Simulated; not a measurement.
# Fe2O3 (Hematite) (R-3c): band structure with PBE

Aim: the band structure of Fe2O3 (Hematite) with PBE.

Everything below comes from runs of the program. Logs are shortened: lines on timing, memory, paths and dates and some standing lists are left out, and cuts for length are marked.

### 1 Starting point

The structure is trigonal, space group R-3c (No. 167). Conventional cell: a = 5.038 Å, b = 5.038 Å, c = 13.772 Å, α = 90.00°, β = 90.00°, γ = 120.00°. Fe (site symmetry 3) has 6 O at 1.95 to 2.12 Å as nearest neighbours. Around O (site symmetry 2) lie 4 Fe at 1.95 to 2.12 Å.

### 2 Band structure, PBE, collinear spin, ferromagnetic start

File input.yaml:

```yaml
crystal:
  lattice:
    - [2.519, 1.4543453281, 4.5906666667]
    - [-2.519, 1.4543453281, 4.5906666667]
    - [0.0, -2.9086906562, 4.5906666667]
  atoms:
    - { symbol: Fe, position: [0.3553, 0.3553, 0.3553], spin: 3.0 }
    - { symbol: Fe, position: [0.1447, 0.1447, 0.1447], spin: 3.0 }
    - { symbol: Fe, position: [0.6447, 0.6447, 0.6447], spin: 3.0 }
    - { symbol: Fe, position: [0.8553, 0.8553, 0.8553], spin: 3.0 }
    - { symbol: O, position: [0.5559, 0.25, 0.9441] }
    - { symbol: O, position: [0.25, 0.9441, 0.5559] }
    - { symbol: O, position: [0.9441, 0.5559, 0.25] }
    - { symbol: O, position: [0.4441, 0.75, 0.0559] }
    - { symbol: O, position: [0.75, 0.0559, 0.4441] }
    - { symbol: O, position: [0.0559, 0.4441, 0.75] }
hamiltonian:
  xc: pbe
  pseudopotentials: { kind: paw, core: large }
magnetization:
  spin_polarized: true
kpoints:
  mp_grid: { grid: [7, 7, 7] }
  band_path:
    path:
      - [[0.0, 0.0, 0.0], [0.5, 0.0, 0.0], [0.5, 0.2335768627, -0.2335768627]]
      - [[0.7664231373, 0.5, 0.2335768627], [0.5, 0.5, 0.5], [0.0, 0.0, 0.0], [0.3667884314, 0.0, -0.3667884314]]
      - [[0.6332115686, 0.3667884314, 0.0], [0.5, 0.5, 0.0], [0.6332115686, 0.6332115686, 0.2335768627], [0.5, 0.5, 0.5]]
      - [[0.5, 0.0, 0.0], [0.7664231373, 0.3667884314, 0.3667884314]]
    npoints: 10
scf:
  occupations: { method: fermi_dirac, width: 0.05 }
  n_extra_bands: 25
output:
  forces: true
  stress: true
  eigenvalues: true
  fatbands: false
```

Potentials or basis: built-in PAW.

Run with:

```bash
$ dft run input.yaml --threads 2 --pin off --max-ram 5120MiB --backend cpu --events-out ev --progress --plain --runs-dir out
```

Standard output:

```text
Warning: of Fe the run reads no dataset of the core that `hamiltonian.pseudopotentials.core` asks for: this build lists none beside the file that it uses, or the input names that file
Warning: RAYON_NUM_THREADS=2 ignored (pool sized by the plan → 2); use --threads N
scf.n_extra_bands = 25 over 50 filled bands (N_el = 100.0): the run solves 75 bands
Engine: dft, aarch64-unknown-linux-gnu
Pseudopotentials: kind: paw
Pseudopotential: Fe, paw, valence charge 16, recommended cutoff 420 eV (normal), Fe.paw
Pseudopotential: O, paw, valence charge 6, recommended cutoff 420 eV (normal), O.paw
Functional definition: PBE
  parameter kappa = 0.804
  parameter beta = 0.06672455060314922
  exchange = pbe_x(kappa = kappa, mu = beta*pi^2/3)
  correlation = pbe_c(beta = beta)
Crystal: 10 atoms, lattice volume = 100.907 Å³
Basis set: ecut = 420 eV, 1947 PW (Γ), exchange–correlation on 80×80×80 points (8 copies of the dense FFT grid, shifted against one another)
Bands: 75, of which v1, the nominal top of the filled ones, is band 50 counted from 1 (49 counted from 0)
Symmetry: 12 space group operations
Space group: R-3c (ITA 167), of the structure as read, at distance tolerance 4.7e-5 Å
Magnetic group: BNS 167.103 (UNI 1333), of the structure as read, at distance tolerance 4.7e-5 Å
k-points: 44 of 343
Non-local potential: Fe, projectors of the file, l = 0: 3, l = 1: 2, l = 2: 3, l = 3: 1
Non-local potential: O, projectors of the file, l = 0: 2, l = 1: 2, l = 2: 1
PAW form: soft (Blöchl's): semilocal exchange-correlation on the pseudo side does not see the compensation charge
PAW one-centre angular grid: Fe, 590 points (default); XC on 64 Gauss nodes
PAW one-centre angular grid: O, 110 points (default); XC on 64 Gauss nodes
Initial density: superposition of atomic densities (chi_scale 0.1, normalization cell, long waves kept (reshape's long-wave potential 0.00 eV rms))
Starting moments: Σ|m| = 12 μB on 4 of 10 sites
Initial wavefunctions: pseudopotential atomic-orbital guess
Functional: x = pbe(κ = 0.804, μ = 0.2195149727645171), c = pbe(β = 0.06672455060314922)
SCF iter   1: F=—  HF=-21321.160974 eV  |F-HF|=—  |Δ(HF+E_count)|=         —  Δρ=6.82e-2 (↑6.82e-2 ↓6.42e-2)  dr2=1.40e1  dr2_m=1.76e-1  M=10.955 μB ∫|m|=11.018 μB  β_m=0.30  ethr=3.10e-3  ⟨swp⟩=5.5  Hψ=23445  notcnv=0  defer=4
Mixer restart at iter 1: flushing history
preconditioner: auto → Kerker (q_TF=auto, 2.724 Å⁻¹)  [metal: Δε(μ)=0.001 eV  Ē_g=13.546 eV  σ=0.050 eV  W_gap=0.00  n_scr=32 (ndim 8)  ℏωp=30.5 eV  f_vac=0.000  D(μ)=15.96/eV (n_scr^D=276)]
spin=Collinear: Kerker preconditioning applied to the charge; magnetization (m = ρ↑ − ρ↓) channel mixes plain (no charge-response kernel on spin).
[... 21 lines left out ...]
SCF iter   2: F=—  HF=-21322.476069 eV  |F-HF|=—  |Δ(HF+E_count)|=   1.02e-1  Δρ=3.18e-2 (↑2.23e-2 ↓3.18e-2)  dr2=2.38e0  dr2_m=3.30e-2  M=4.279 μB ∫|m|=4.382 μB  ethr=1.00e-6  ⟨swp⟩=1.0  Hψ=33552  notcnv=0
SCF iter   3: F=—  HF=-21322.092385 eV  |F-HF|=—  |Δ(HF+E_count)|=   3.84e-1  Δρ=7.12e-3 (↑7.12e-3 ↓3.25e-3)  dr2=6.37e-2  dr2_m=6.91e-3  M=4.405 μB ∫|m|=4.524 μB  ethr=4.01e-6  ⟨swp⟩=1.0  Hψ=22363  notcnv=0
SCF iter   4: F=—  HF=-21322.578340 eV  |F-HF|=—  |Δ(HF+E_count)|=   4.86e-1  Δρ=4.34e-4 (↑2.59e-4 ↓4.34e-4)  dr2=2.19e-4  dr2_m=6.92e-5  M=14.091 μB ∫|m|=14.104 μB  ethr=5.40e-6  ⟨swp⟩=1.0  Hψ=17069  notcnv=0
an SCF towards the filling of the open d shells in which the orbitals that avoid the neighbouring atoms hold both spins ahead of the others, with the run's symmetry operations kept, reached no lower state that the run goes on to. This is no proof of a minimum
WARN: an SCF from antiferromagnetic starting moments (-3.18, 3.18, -3.18, 3.18, 0.00, 0.00, 0.00, 0.00, 0.00, 0.00 Bohr magnetons, atom by atom) was not made, by what the run has read of turns of its moments that order reads lower: the deck asks for what bars it, or types moments that do (magnetization.spin_polarized, in the input reference, names some of the keys), or the run goes by scf.lower_state_search: light, the default, which as a rule tries one only behind a close that has lost an order of both signs, or on which an open d or half-filled 4f shell of a PAW file has lost a moment that was set nearer to Hund's than to what is left; or, under a Hubbard U, one that names an f shell that the input leaves bare beside given moments, or a larger moment for a shell of low spin that is given one. standard, with a start from the atoms, tries one behind each close (in a relaxation, ahead of its steps or at their end). To set out from that order, type those moments (crystal.atoms[].spin; where shells were raised to Hund's moment, beside crystal.symmetry.detect: false) under scf.lower_state_search: light. The bands of the close that named these starting moments, or of the one ahead of a search that led to it (under cold or Methfessel-Paxton smearing those of the Gaussian ahead of it) read a cost of -1843.49 meV for the turn to them, carried on from a small turn (-1843.49 by the pairs of d shells alone)
NSCF: frozen V_eff on 94 k-points
SCF converged after 13 iterations
Magnetization: 14.0902 μB (57.0451 up, 42.9549 down)
Absolute magnetization: 14.1034 μB (∫|ρ↑−ρ↓|, with the PAW one-centre terms)
Spin contamination: 0.1549 ħ² per cell (⟨S²⟩ above its minimum at these occupations)
Per-site moments (μB) at R_I (Å): [(2.9315862432234177, 0.802588261669246), (2.9315862432234185, 0.8025882616692461), (2.9315862432234177, 0.8025882616692464), (2.9315862432234177, 0.8025882616692465), (0.16638372410634836, 0.8025882616692465), (0.16638372410634866, 0.8025882616692464), (0.1663837241063495, 0.8025882616692465), (0.16638372410634827, 0.8025882616692461), (0.16638372410634883, 0.8025882616692461), (0.16638372410634875, 0.802588261669246)]
Free energy (F): -21322.578315 eV
Harris-Foulkes:  -21322.578315 eV  (|F-HF|=2.03e-8)
Internal energy: -21322.477154 eV  (E = F + TS)
E sigma→0 (E₀):  -21322.527734 eV
Entropy (-TS):   -0.101161 eV (-10.116 meV/atom)
Fermi energy:    11.537075 eV
--- Per-component energies (eV) ---
  E_band       = -1296.185290
  E_kinetic    = 2402.230877
  E_local      = -12147.337249  (includes V_loc(G=0)·N_el)
  E_nonlocal   = 1185.457981
  E_hartree    = 4909.593851
  E_xc         = -900.374024
  E_vxc        = -1153.687220  (∫ρ·V_xc dr)
  E_paw        = -6411.819400  (= ΣΔE_a)
  E_vpaw       = -1402.072227  (= ΣTr[D̂ρ^β])
  E_aug_tail   = 0.018449  (compensation charges beyond the density's cutoff)
  E_ewald      = -10360.247639
  E_smearing   = -0.101161  (= −TS)
  E_closure    = -0.000000  (closes the sum)
  Σ components = -21322.578315   (vs F -21322.578315, Δ=0.00e0)
--- Forces (eV/Å), atoms counted from 1 ---
  atom   1  Fe    -0.00000000    -0.00000000    -0.87313344
  atom   2  Fe    -0.00000000     0.00000000     0.87313344
  atom   3  Fe     0.00000000     0.00000000     0.87313344
  atom   4  Fe     0.00000000    -0.00000000    -0.87313344
  atom   5  O      0.06286212     0.10888039    -0.00000000
  atom   6  O      0.06286212    -0.10888039     0.00000000
  atom   7  O     -0.12572424    -0.00000000     0.00000000
  atom   8  O     -0.06286212    -0.10888039     0.00000000
  atom   9  O     -0.06286212     0.10888039    -0.00000000
  atom  10  O      0.12572424    -0.00000000     0.00000000
  max |Σ_I F_I| component: 4.49e-16 eV/Å
--- Stress (GPa, compression-positive) ---
       -3.910523      -0.000000       0.000000
        0.000000      -3.910523      -0.000000
        0.000000      -0.000000      -4.237761
  P = ⅓ Tr σ = -4.0196 GPa (-40.196 kbar)
--- Band table (eV; the first three rows and the last of 88) ---
  k-point 0 ↑: bands = ["-78.4534", "-78.4507", "-78.4492", "-78.4470", "-44.5113", "-44.5044", "-44.4810", "-44.4804", "-44.4635", "-44.4635", "-44.4612", "-44.4612", "-44.4402", "-44.4402", "-44.4354", "-44.4354", "-8.6234", "-7.1090", "-7.0267", "-7.0267", "-7.0019", "-7.0019", "3.7750", "4.7451", "4.7451", "4.7828", "4.7828", "4.8411", "5.5376", "5.5376", "5.6837", "5.8358", "5.8358", "6.7103", "7.0020", "7.0020", "7.2683", "7.6775", "7.8443", "7.8443", "8.1912", "8.1912", "8.3928", "8.4961", "8.4961", "8.5540", "8.5916", "8.5916", "9.2730", "9.8627", "9.8627", "10.0855", "10.4193", "10.4193", "10.8342", "10.8342", "11.7195", "11.7195", "12.2725", "12.2725", "15.2795", "19.2719", "21.3850", "21.9031", "22.5734", "22.6208", "22.6208", "23.1491", "23.1491", "23.4001", "23.6952", "23.8071", "23.8071", "25.0545", "25.0545"]
  k-point 1 ↑: bands = ["-78.4532", "-78.4506", "-78.4493", "-78.4472", "-44.5109", "-44.5045", "-44.4812", "-44.4808", "-44.4635", "-44.4633", "-44.4615", "-44.4601", "-44.4397", "-44.4396", "-44.4373", "-44.4353", "-8.5470", "-7.1507", "-7.0556", "-7.0436", "-7.0177", "-6.9987", "3.8442", "4.6077", "4.6782", "4.8125", "4.8154", "4.8696", "5.5347", "5.5752", "5.6789", "5.7873", "5.9420", "6.6554", "6.8552", "7.1306", "7.3967", "7.6845", "7.7676", "7.9498", "8.1517", "8.2452", "8.3299", "8.4484", "8.5277", "8.5527", "8.6231", "8.7681", "9.2308", "9.7419", "9.7598", "9.9732", "10.4150", "10.4805", "10.8812", "10.9557", "11.6851", "11.7082", "12.1285", "12.1619", "15.6818", "19.5938", "21.0856", "21.3854", "21.8940", "22.1091", "22.9632", "23.0406", "23.5856", "23.6772", "23.9105", "24.1288", "24.1451", "25.2817", "25.4157"]
  k-point 2 ↑: bands = ["-78.4526", "-78.4504", "-78.4496", "-78.4477", "-44.5098", "-44.5052", "-44.4818", "-44.4818", "-44.4637", "-44.4636", "-44.4609", "-44.4562", "-44.4421", "-44.4396", "-44.4380", "-44.4352", "-8.3312", "-7.3487", "-7.0714", "-7.0705", "-7.0417", "-7.0041", "3.9766", "4.5047", "4.5766", "4.7917", "4.8707", "4.9588", "5.4772", "5.6020", "5.6114", "5.9283", "6.1566", "6.4139", "6.7867", "7.0861", "7.5076", "7.6156", "7.7602", "7.8110", "8.1468", "8.1615", "8.4735", "8.5620", "8.6411", "8.6974", "8.8321", "9.0005", "9.1221", "9.4259", "9.5335", "9.7939", "10.5561", "10.5997", "11.0011", "11.1836", "11.5828", "11.6075", "11.8217", "11.8904", "16.6706", "20.1661", "20.4761", "20.6480", "21.0444", "21.8995", "22.9767", "23.2691", "23.3964", "23.6772", "24.0762", "25.1334", "25.1714", "25.6777", "26.2225"]
  k-point 43 ↓: bands = ["-74.7377", "-74.7375", "-74.7333", "-74.7331", "-40.8809", "-40.8793", "-40.8745", "-40.8730", "-40.8494", "-40.8480", "-40.8458", "-40.8435", "-40.8103", "-40.8095", "-40.7843", "-40.7841", "-7.6252", "-7.5219", "-6.7719", "-6.7281", "-6.6737", "-6.6444", "5.2140", "5.2976", "5.5786", "5.6799", "6.0478", "6.1176", "6.1582", "6.3267", "6.5975", "6.6761", "6.8345", "6.8881", "7.9593", "8.0588", "8.2644", "8.3860", "8.5470", "8.7173", "11.4632", "11.4662", "11.5288", "11.5547", "11.7375", "11.8350", "11.8772", "11.9438", "11.9966", "12.0659", "12.2636", "12.3268", "13.1258", "13.2084", "13.3769", "13.4919", "13.7711", "13.9284", "14.1489", "14.2072", "18.5499", "18.8343", "22.1064", "22.3461", "22.7345", "23.1526", "23.3842", "23.9090", "24.0090", "24.2331", "25.4287", "25.8263", "25.8436", "26.2766", "26.3032"]
```

It took 3.2 min on 2 threads of Arm Neoverse V1, shared host; peak memory 2 GiB.

What came out:

```yaml
Free_energy: -21322.5783 eV
Pressure: -4.0 GPa
Largest_force: 0.873 eV/Å
Band_gap_on_the_k_mesh: none (metal or under the smearing width)
Net_moment: 14.09 μB per cell
Absolute_moment: 14.10 μB per cell
Site_moments: Fe +2.93; O +0.17 μB
```

Forces on the atoms (eV/Å):
```
Fe   0.000  0.000 -0.873
Fe   0.000  0.000  0.873
Fe   0.000  0.000  0.873
Fe   0.000  0.000 -0.873
O    0.063  0.109  0.000
O    0.063 -0.109  0.000
O   -0.126  0.000  0.000
O   -0.063 -0.109  0.000
O   -0.063  0.109  0.000
O    0.126  0.000  0.000
```

Levels at the corners of the path, in eV from the Fermi level:
Spin up:
```
point  band 53  band 54  band 55  band 56  band 57  band 58  band 59  band 60  band 61  band 62
    Γ    -1.12    -1.12    -0.70    -0.70     0.18     0.18     0.74     0.74     3.74     7.73
    L    -0.64    -0.64    -0.38    -0.38    -0.25    -0.25     0.15     0.15     6.98     6.98
   B1    -1.37    -1.37    -0.58    -0.58     0.07     0.07     0.38     0.38     7.80     7.80
    B    -1.37    -1.37    -0.58    -0.58     0.07     0.07     0.38     0.38     7.80     7.80
    Z    -0.88    -0.88    -0.88    -0.88     0.26     0.26     0.26     0.26     6.30     6.30
    Γ    -1.12    -1.12    -0.70    -0.70     0.18     0.18     0.74     0.74     3.74     7.73
    X    -1.49    -1.12    -0.85    -0.22    -0.16     0.18     0.29     0.50     7.61     7.67
    Q    -1.49    -1.12    -0.85    -0.22    -0.16     0.18     0.29     0.50     7.61     7.67
    F    -1.73    -0.99    -0.98    -0.64    -0.06     0.27     0.35     0.52     7.45     7.68
   P1    -1.53    -0.98    -0.84    -0.41    -0.05    -0.02     0.25     0.50     7.67     7.73
    Z    -0.88    -0.88    -0.88    -0.88     0.26     0.26     0.26     0.26     6.30     6.30
    L    -0.64    -0.64    -0.38    -0.38    -0.25    -0.25     0.15     0.15     6.98     6.98
    P    -1.53    -0.98    -0.84    -0.41    -0.05    -0.02     0.25     0.50     7.67     7.73
```
Spin down:
```tsv
point	band 40	band 41	band 42	band 43	band 44	band 45	band 46	band 47
Γ	-2.51	-0.24	-0.24	-0.19	0.07	0.07	0.10	0.10
L	-2.56	-0.46	-0.46	0.20	0.20	0.37	0.37	0.46
B1	-2.75	-0.43	-0.43	-0.05	-0.05	0.26	0.26	0.49
B	-2.75	-0.43	-0.43	-0.05	-0.05	0.26	0.26	0.49
Z	-3.03	0.01	0.01	0.01	0.01	0.35	0.35	0.38
Γ	-2.51	-0.24	-0.24	-0.19	0.07	0.07	0.10	0.10
X	-2.58	-0.53	-0.45	-0.03	-0.03	0.21	0.38	0.39
Q	-2.58	-0.53	-0.45	-0.03	-0.03	0.21	0.38	0.39
F	-2.66	-0.38	-0.37	-0.17	-0.10	0.19	0.32	0.34
P1	-2.66	-0.37	-0.31	-0.21	0.04	0.29	0.33	0.35
Z	-3.03	0.01	0.01	0.01	0.01	0.35	0.35	0.38
L	-2.56	-0.46	-0.46	0.20	0.20	0.37	0.37	0.46
P	-2.66	-0.37	-0.31	-0.21	0.04	0.29	0.33	0.35
```

Caveat: the magnetic or orbital state may not be the lowest; the pressure holds a Pulay correction of +0.7 GPa for the finite cutoff; semilocal functionals often make such compounds metallic where correlation or magnetic order opens a gap, which also shifts bond lengths; only a ferromagnetic start was run, and an antiferromagnetic order may lie lower in energy. With open d or f shells a metallic result of PBE can be an artefact of self-interaction; +U or a hybrid may open a gap.
